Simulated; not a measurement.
Relaxed bulk TiAl2:

Space group Cmmm (No. 65). a = 3.933 Å, b = 12.149 Å, c = 4.008 Å, α = 90.00°, β = 90.00°, γ = 90.00°
```csv
atom,site,symmetry,x,y,z
Ti,4i,m2m,0.5000,0.8440,0.0000
Al,2a,mmm,0.0000,0.0000,0.0000
Al,4j,m2m,0.5000,0.6729,0.5000
Al,2c,mmm,0.5000,0.0000,0.5000
```

Miller indices refer to the conventional cell of Cmmm (No. 65), a = 3.933 Å, b = 12.149 Å, c = 4.008 Å, α = 90.00°, β = 90.00°, γ = 90.00°.

The (111) slab of 12 planes, 10.0 Å thick with 15 Å of vacuum as cut; outer planes Al (top) and TiAl (bottom).

The calculation used DFT PBE, scalar-relativistic, plane waves, PAW. Plane waves to 420 eV, a k mesh through Γ of 7×6×1 on the computed 24-atom cell and Gaussian smearing (0.10 eV); no spin polarisation. The cell repeats along c with a dipole correction in the vacuum.

With the atoms at the bulk's places:

```json
{
  "Surface energy (mean of both faces)": "1.91 J/m²",
  "Work function": "4.17 eV (top), 3.96 eV (bottom)",
  "Dipole of the slab along +c, per cell": "-0.04 e·Å"
}
```

(1) What changes when all atoms relax within this surface cell and its symmetry?

Results:

(1) The energy falls by 0.113 J/m² a face, and the largest move is 0.21 Å.

| Quantity | Value |
| --- | --- |
| Surface energy (mean of both faces) | 1.80 J/m² |
| Work function | 4.14 eV (top), 4.10 eV (bottom) |
| Dipole of the slab along +c, per cell | -0.01 e·Å |

| plane (bottom to top) | atoms | spacing to next, bulk (Å) | relaxed (Å) | change (%) | rumpling (Å) |
| --- | --- | --- | --- | --- | --- |
| 1 | TiAl | 0.900 | 0.876 | -2.7 | 0.198 |
| 2 | TiAl | 0.918 | 0.753 | -18.0 | 0.116 |
| 3 | Al2 | 0.918 | 1.081 | +17.8 | 0.039 |
| 4 | TiAl | 0.900 | 0.866 | -3.8 | 0.012 |
| 5 | TiAl | 0.918 | 0.904 | -1.5 | 0.074 |
| 6 | Al2 | 0.918 | 0.939 | +2.3 | 0.001 |
| 7 | TiAl | 0.900 | 0.895 | -0.5 | 0.070 |
| 8 | TiAl | 0.918 | 0.928 | +1.1 | 0.003 |
| 9 | Al2 | 0.918 | 0.957 | +4.3 | 0.001 |
| 10 | TiAl | 0.900 | 0.865 | -3.9 | 0.205 |
| 11 | TiAl | 0.918 | 0.871 | -5.1 | 0.317 |
| 12 | Al2 |  |  |  | 0.007 |

Wall times, where recorded: PBE single point (2 runs, 6 to 24 atoms), 11 to 76 s each on 2 threads of Intel Xeon 6975P-C (Granite Rapids); PBE relaxation (24 atoms), 4.2 min on 2 threads of Intel Xeon 6975P-C (Granite Rapids); PBE cell relaxation (6 atoms), 4.3 min on one thread of Intel Xeon at 2.5 GHz (Skylake/Cascade Lake). Launch command of the longest: `dft run input.yaml --threads 1 --pin off --max-ram 2560MiB --backend cpu --events-out ev --progress --plain --runs-dir out`. This isn't a like-for-like benchmark. The hosts were shared with other jobs. The program was a development build.
